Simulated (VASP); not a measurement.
# TiSeS (P3m1) in VASP: a series of runs

Aim: see how the results for TiSeS move with the level of theory and the settings. Levels: PBEsol, LDA. Tasks: phonons.

Everything below comes from runs of VASP 6.6.1. Logs are shortened: lines on timing, memory, paths and dates and some standing lists are left out, and cuts for length are marked.

### 1 The structure

Symmetry: P3m1, No. 156, trigonal system. Conventional cell: a = 3.488 Å, b = 3.488 Å, c = 6.182 Å, α = 90.00°, β = 90.00°, γ = 120.00°. Se (site symmetry 3m) has 3 Ti at 2.57 Å as nearest neighbours. Ti (site symmetry 3m) has 3 S at 2.41 Å and 3 Se at 2.57 Å as nearest neighbours. S (site symmetry 3m) has 3 Ti at 2.41 Å as nearest neighbours.

The cell comes from a database or a generator and needn't be the stable form of this composition.

### 2 Phonons, PBEsol

The input, POSCAR:

```
TiSeS
1.0
    3.4882679803      0.0000000000      0.0000000000
   -1.7441339901      3.0209286861      0.0000000000
    0.0000000000      0.0000000000      6.1818937500
Se Ti S
1 1 1
Direct
    0.6666666667      0.3333333333      0.2432106800
    0.3333333333      0.6666666667      0.9859768000
    0.0000000000      0.0000000000      0.7708135100
```

The input, INCAR.step1:

```
  PREC = Accurate
  ENCUT = 600
  EDIFF = 1E-8
  ISMEAR = 0
  SIGMA = 0.02
  LREAL = False
  LASPH = True
  NELM = 80
  ALGO = Fast
  ISIF = 3
  LWAVE = False
  LCHARG = False
  GGA = PS
  IBRION = 2
  NSW = 40
  EDIFFG = -0.002
  KPAR = 4
```

The input, INCAR.step2:

```
  PREC = Accurate
  ENCUT = 600
  EDIFF = 1E-8
  ISMEAR = 0
  SIGMA = 0.02
  LREAL = False
  LASPH = True
  NELM = 80
  ALGO = Fast
  ISIF = 2
  LWAVE = False
  LCHARG = False
  GGA = PS
  IBRION = 8
  NSW = 1
  LEPSILON = True
  KPAR = 4
```

The input, KPOINTS:

```
Automatic mesh
0
Gamma
  10 10 6
```

Potentials or basis: VASP PAW PBE potentials, release 64 (Se, Ti_sv, S).

The run is started by

```
> cat potpaw_PBE.64/Se/POTCAR potpaw_PBE.64/Ti_sv/POTCAR potpaw_PBE.64/S/POTCAR > POTCAR
> cp INCAR.step1 INCAR
> mpirun -np 4 vasp_std > vasp.out
> cp CONTCAR POSCAR
> cp INCAR.step2 INCAR
> mpirun -np 4 vasp_std > vasp.out
```

OUTCAR:

```text
PREC = Accurate
   ENCUT = 600
   EDIFF = 1E-8
   ISMEAR = 0
   LREAL = False
   LASPH = True
   NELM = 80
   ISIF = 2
   GGA = PS
   IBRION = 8
   NSW = 1
   LEPSILON = True

 ion  position               nearest neighbor table
   1  0.667  0.333  0.260-   2 2.55   2 2.55   2 2.55
   2  0.333  0.667  0.985-   3 2.39   3 2.39   3 2.39   1 2.55   1 2.55   1 2.55
   3  0.000  0.000  0.755-   2 2.39   2 2.39   2 2.39

  LATTYP: Found a hexagonal cell.
 ALAT       =     3.4115548882
 C/A-ratio  =     1.7213820042

  Lattice vectors:

 A1 = (   3.4115548882,  -0.0000000000,   0.0000000000)
 A2 = (  -1.7057774441,   2.9544931996,  -0.0000000000)
 A3 = (   0.0000000000,   0.0000000000,   5.8725891911)

Analysis of symmetry for initial positions (statically):
=====================================================================
 Subroutine PRICEL returns:
 Original cell was already a primitive cell.

 Routine SETGRP: Setting up the symmetry group for a
 hexagonal supercell.

 Subroutine GETGRP returns: Found  6 space group operations
 (whereof  6 operations were pure point group operations)
 out of a pool of 24 trial point group operations.

The static configuration has the point symmetry C_3v.

Analysis of symmetry for dynamics (positions and initial velocities):
=====================================================================
 Subroutine PRICEL returns:
 Original cell was already a primitive cell.

 Routine SETGRP: Setting up the symmetry group for a
 hexagonal supercell.

 Subroutine GETGRP returns: Found  6 space group operations
 (whereof  6 operations were pure point group operations)
 out of a pool of 24 trial point group operations.

The dynamic configuration has the point symmetry C_3v.

 Subroutine INISYM returns: Found  6 space group operations
 (whereof  6 operations are pure point group operations),
[... 710 lines left out ...]
  x    -0.00000     0.00000     0.00000    -0.03852    -0.00000    -0.18083
  y    -0.03852     0.03852     0.00000     0.00000    -0.18083    -0.00000
  z     0.44382     0.44382     1.23430     0.00000    -0.00000     0.00000

 PIEZOELECTRIC TENSOR (including local field effects)  for field in x, y, z        (C/m^2)
          XX          YY          ZZ          XY          YZ          ZX
  --------------------------------------------------------------------------------
  x    -0.00000     0.00000     0.00000    -0.01043    -0.00000    -0.04895
  y    -0.01043     0.01043     0.00000     0.00000    -0.04895    -0.00000
  z     0.12013     0.12013     0.33409     0.00000    -0.00000     0.00000

 BORN EFFECTIVE CHARGES (including local field effects) (in |e|, cummulative output)
 ---------------------------------------------------------------------------------
 ion    1
    1    -2.99319    -0.00000    -0.00000
    2    -0.00000    -2.99319     0.00000
    3    -0.00000     0.00000    -0.49587
 ion    2
    1     6.20162     0.00000     0.00000
    2     0.00000     6.20162    -0.00000
    3     0.00000    -0.00000     1.34072
 ion    3
    1    -3.20844    -0.00000    -0.00000
    2    -0.00000    -3.20844     0.00000
    3    -0.00000     0.00000    -0.84485

 INTERNAL STRAIN TENSOR FOR ION    3 for displacements in x,y,z  (eV/Angst):
          X           Y           Z          XY          YZ          ZX
  --------------------------------------------------------------------------------
  x    -0.00000     0.00000     0.00000    -3.58400     0.00000     8.29806
  y    -3.58400     3.58400    -0.00000     0.00000     9.30595     0.00000
  z     8.65845     8.65845    15.84987     0.00000    -0.00000     0.00000

 SECOND DERIVATIVES (NOT SYMMETRIZED)
 ------------------------------------
               1X          1Y          1Z          2X          2Y          2Z          3X          3Y          3Z
  1X    -3.278375   -0.000000   -0.000000    1.304229    0.000000    0.000000    1.974146    0.000000    0.000000
  1Y    -0.000000   -3.278375    0.000000    0.000000    1.304229   -0.000000    0.000000    1.974146   -0.000000
  1Z    -0.000000    0.000000  -10.042198    0.000000   -0.000000    7.582207    0.000000   -0.000000    2.459991
  2X     1.310360    0.000000    0.000000   -4.140467   -0.000000   -0.000000    2.830107    0.000000    0.000000
  2Y     0.000000    1.310360   -0.000000   -0.000000   -4.140467    0.000000    0.000000    2.830107   -0.000000
  2Z     0.000000   -0.000000    7.584237   -0.000000    0.000000  -14.504316    0.000000   -0.000000    6.920079
  3X     1.968664    0.000000    0.000000    2.846700    0.000000    0.000000   -4.815364   -0.000000   -0.000000
  3Y     0.000000    1.968664   -0.000000    0.000000    2.846700   -0.000000   -0.000000   -4.815364    0.000000
  3Z     0.000000   -0.000000    2.456642    0.000000   -0.000000    6.930224   -0.000000    0.000000   -9.386867

 Eigenvectors and eigenvalues of the dynamical matrix
 ----------------------------------------------------

   1 f  =   10.876097 THz    68.336533 2PiTHz  362.787549 cm-1    44.979903 meV
             X         Y         Z           dx          dy          dz
      1.705777  0.984831  1.529791     0.000000    0.000000    0.169166
     -0.000000  1.969662  5.783643    -0.000000    0.000000   -0.745023
      0.000000  0.000000  4.431750     0.000000   -0.000000    0.645231
[... 43 lines left out ...]
   9 f/i=    0.003499 THz     0.021982 2PiTHz    0.116701 cm-1     0.014469 meV
             X         Y         Z           dx          dy          dz
      1.705777  0.984831  1.529791    -0.670838   -0.216276    0.000000
     -0.000000  1.969662  5.783643    -0.522799   -0.168549    0.000000
      0.000000  0.000000  4.431750    -0.427206   -0.137730    0.000000

--------------------------------------------------------------------------------------------------------

 MACROSCOPIC STATIC DIELECTRIC TENSOR IONIC CONTRIBUTION
 ------------------------------------------------------
          29.524543     0.000000     0.000000
           0.000000    29.524543    -0.000000
           0.000000    -0.000000     0.399894
 ------------------------------------------------------

 ELASTIC MODULI CONTR FROM IONIC RELAXATION (kBar)
 Direction    XX          YY          ZZ          XY          YZ          ZX
 --------------------------------------------------------------------------------
 XX        -367.1988   -217.2008   -591.9439     -0.0000    205.2238      0.0000
 YY        -217.2008   -367.1988   -591.9439     -0.0000   -205.2238     -0.0000
 ZZ        -591.9439   -591.9439  -1230.8757     -0.0000      0.0000     -0.0000
 XY          -0.0000     -0.0000     -0.0000    -74.9990     -0.0000    185.8582
 YZ         205.2238   -205.2238      0.0000     -0.0000   -644.8510     -0.0000
 ZX           0.0000     -0.0000     -0.0000    185.8582     -0.0000   -508.9406
 --------------------------------------------------------------------------------

 PIEZOELECTRIC TENSOR IONIC CONTR  for field in x, y, z        (C/m^2)
          XX          YY          ZZ          XY          YZ          ZX
  --------------------------------------------------------------------------------
  x     0.00000    -0.00000    -0.00000     0.43507     0.00000    -0.00950
  y     0.43507    -0.43507     0.00000    -0.00000     0.21198    -0.00000
  z    -0.10490    -0.10490    -0.11236    -0.00000    -0.00000     0.00000
```

OUTCAR.step1:

```text
PREC = Accurate
   ENCUT = 600
   EDIFF = 1E-8
   ISMEAR = 0
   LREAL = False
   LASPH = True
   NELM = 80
   ISIF = 3
   GGA = PS
   IBRION = 2
   NSW = 40
[... 862 lines left out ...]
 cond. band min:       5.3257661866   @ k =   0.5000  -0.0000   0.3333
 fundamental gap:      0.0320260399
 Fermi energy:         5.3215207284

 k-point     1 :       0.0000    0.0000    0.0000
  band No.  band energies     occupation
      1     -51.8935      2.00000
      2     -28.2368      2.00000
      3     -28.2031      2.00000
      4     -28.2031      2.00000
      5      -8.7030      2.00000
      6      -7.1126      2.00000
[... 477 lines left out ...]
  FREE ENERGIE OF THE ION-ELECTRON SYSTEM (eV)
  ---------------------------------------------------
  free  energy   TOTEN  =       -20.3198885272 eV

  energy  without entropy=      -20.3197004226  energy(sigma->0) =      -20.31979447

 reached required accuracy - stopping structural energy minimisation
```

It took 23 min on 4 MPI ranks of Intel Xeon 6975P-C (Granite Rapids), shared host; peak memory 1 GiB.

Results:

| Item | Value |
| --- | --- |
| Relaxed volume | 19.73 Å³/atom |
| Relaxed cell | a = 3.412 Å, b = 3.412 Å, c = 5.873 Å, α = 90.00°, β = 90.00°, γ = 120.00° |
| Space group after relaxing (to 0.05 Å) | P3m1 (No. 156) |
| Electronic dielectric tensor (diagonal) | 34.75, 34.75, 11.70 |
| Born charges (mean of the diagonal) | Se -2.16; Ti +4.58; S -2.42 e |
| Highest phonon frequency at Γ, LO-TO splitting left out | 363 cm⁻¹ |

The path:
| step | energy change (eV) | largest force (eV/Å) | pressure (GPa) | volume (Å³) |
| --- | --- | --- | --- | --- |
| 1 | 0.0000 | 0.1559 | -2.66 | 65.14 |
| 2 | -0.0149 | 0.5120 | 2.12 | 61.80 |
| 3 | -0.0222 | 0.3146 | 0.27 | 62.99 |
| 4 | -0.0297 | 0.1524 | -0.04 | 62.71 |
| 5 | -0.0302 | 0.1149 | -0.14 | 62.63 |
| 6 | -0.0315 | 0.0590 | -0.14 | 62.43 |
| 7 | -0.0322 | 0.1594 | -0.14 | 62.08 |
| 8 | -0.0329 | 0.1618 | -0.11 | 61.92 |
| 9 | -0.0350 | 0.1695 | 0.02 | 61.45 |
| 10 | -0.0384 | 0.1838 | 0.29 | 60.52 |
| 11 | -0.0403 | 0.2189 | 1.00 | 58.66 |
| 12 | -0.0414 | 0.1756 | 0.78 | 58.59 |
| 13 | -0.0421 | 0.0839 | 0.15 | 58.36 |
| 14 | -0.0423 | 0.1131 | 0.36 | 58.43 |
| 15 | -0.0426 | 0.0976 | 0.27 | 58.53 |
| 16 | -0.0433 | 0.0511 | 0.12 | 58.82 |
| 17 | -0.0433 | 0.0606 | -0.27 | 59.42 |
| 18 | -0.0435 | 0.0320 | -0.08 | 59.17 |
| 19 | -0.0435 | 0.0358 | -0.15 | 59.21 |
| 20 | -0.0435 | 0.0336 | -0.14 | 59.19 |
| 21 | -0.0436 | 0.0181 | -0.04 | 59.20 |
| 22 | -0.0436 | 0.0180 | -0.01 | 59.20 |
| 23 | -0.0436 | 0.0074 | 0.00 | 59.20 |
| 24 | -0.0436 | 0.0013 | 0.01 | 59.19 |

Final structure:
```
CELL_PARAMETERS angstrom
3.41155 0.00000 0.00000
-1.70578 2.95449 0.00000
0.00000 0.00000 5.87259
ATOMIC_POSITIONS crystal
Se 0.66667 0.33333 0.26050
Ti 0.33333 0.66667 0.98485
S 0.00000 0.00000 0.75465
```

Phonon frequencies in cm⁻¹ (negative: imaginary):
| q point | frequencies |
| --- | --- |
| (0.000, 0.000, 0.000) | 0 0 0 145 145 233 233 255 363 |

Electronic dielectric tensor:
```
34.75  0.00  0.00
 0.00 34.75  0.00
 0.00  0.00 11.70
```

Born effective charge tensors (e):
atom 1, Se
```
-2.99  0.00  0.00
 0.00 -2.99  0.00
 0.00  0.00 -0.50
```
atom 2, Ti
```
6.20 0.00 0.00
0.00 6.20 0.00
0.00 0.00 1.34
```
atom 3, S
```
-3.21  0.00  0.00
 0.00 -3.21  0.00
 0.00  0.00 -0.84
```

Caveat: the PAW data sets were made with another functional, which shifts forces and pressure a little; this functional lacks dispersion, which binds the layers, so the pressure and a relaxed spacing across them are unreliable.

[end of part 1 of 2]
